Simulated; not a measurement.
Space group P2_13 (No. 198). a = 4.905 Å, b = 4.905 Å, c = 4.905 Å, α = 90.00°, β = 90.00°, γ = 90.00°
| atom | site | symmetry | x | y | z |
| --- | --- | --- | --- | --- | --- |
| Al | 4a | .3. | 0.8444 | 0.8444 | 0.8444 |
| Pd | 4a | .3. | 0.1477 | 0.1477 | 0.1477 |

Equation of state of this AlPd structure (not necessarily the ground state), with shape and atoms relaxed at each volume where symmetry leaves them free. It has no gap at any of these volumes. Level of theory: DFT PBE, scalar-relativistic, plane waves, PAW.

Settings: cutoff 420 eV, Γ-centred mesh 8×8×8 on the computed 8-atom cell, Gaussian smearing of 0.10 eV; no spin polarisation.

| V (Å³/atom) | E − E(largest V) (meV/atom) | P (GPa) |
| --- | --- | --- |
| 12.983 | 68.84 | 25.86 |
| 13.426 | 9.17 | 17.63 |
| 13.869 | -29.62 | 10.68 |
| 14.311 | -50.80 | 4.87 |
| 14.754 | -57.24 | -0.04 |
| 15.196 | -51.28 | -4.14 |
| 15.639 | -34.95 | -7.56 |
| 16.229 | 0.00 | -11.23 |

Q: Fit a third-order Birch–Murnaghan equation, E = E0 + (9V0B0/16)·[(x − 1)³B0' + (x − 1)²(6 − 4x)] with x = (V0/V)^(2/3), to E(V).

A: V0 = 14.75 Å³/atom, B0 = 149 GPa, B0' = 4.8.

It was relaxed from a Materials Project cell.

One of the runs behind this, the PBE cell relaxation (8 atoms in its input), took 50 s of wall time on one thread of Intel Xeon 6975P-C (Granite Rapids), with a peak memory of 0.54 GiB. The host was shared, so the time is rough. The program was a development build.
